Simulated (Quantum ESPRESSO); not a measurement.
**AlP in Quantum ESPRESSO: the effect of functional**

Crystal: AlP.

```
P Al
1.0
     0.00000    2.72550    2.72550
     2.72550    0.00000    2.72550
     2.72550    2.72550    0.00000
P Al
1 1
Direct
  0.75000 0.75000 0.75000
  0.00000 0.00000 0.00000
```

Alike in all runs:

| Property | Result |
| --- | --- |
| Program | Quantum ESPRESSO 7.5 |
| Task | dielectric tensor |
| Cutoff | 612 eV |
| Density cutoff | 4898 eV |
| k mesh | 8 × 8 × 8, shifted |
| Occupations | fermi-dirac, width 0.05 eV |
| Spin | no spin polarisation |

One run gave: pressure -0.9 GPa; dielectric constant 8.38 mean. Which functional did it use?
A. LDA
B. PBEsol
C. WC
D. AM05
E. BLYP

A.

```tsv
functional	potentials or basis	pressure (GPa)	dielectric constant (mean)
LDA	GBRV 1.5 LDA	-0.9	8.38
PBEsol	GBRV 1.5 PBEsol	0.8	8.32
WC	GBRV 1.5 PBE	1.0	8.37
BLYP	GBRV 1.5 PBE	5.4	7.79
AM05	GBRV 1.5 PBE	1.2	8.29
```

Caveats: the potentials were made for another functional, which shifts forces and pressure (some runs); the cell is more than 3 GPa from zero pressure, which shifts response properties (some runs).

Runs at the PBE level aren't shown here.

Time and hardware: 5 timed runs behind this (inputs of 2 atoms) took 49 to 70 s of wall time each (median 70 s), on one thread of Intel Xeon 6975P-C (Granite Rapids). The hosts were shared with other jobs, which can slow a run.
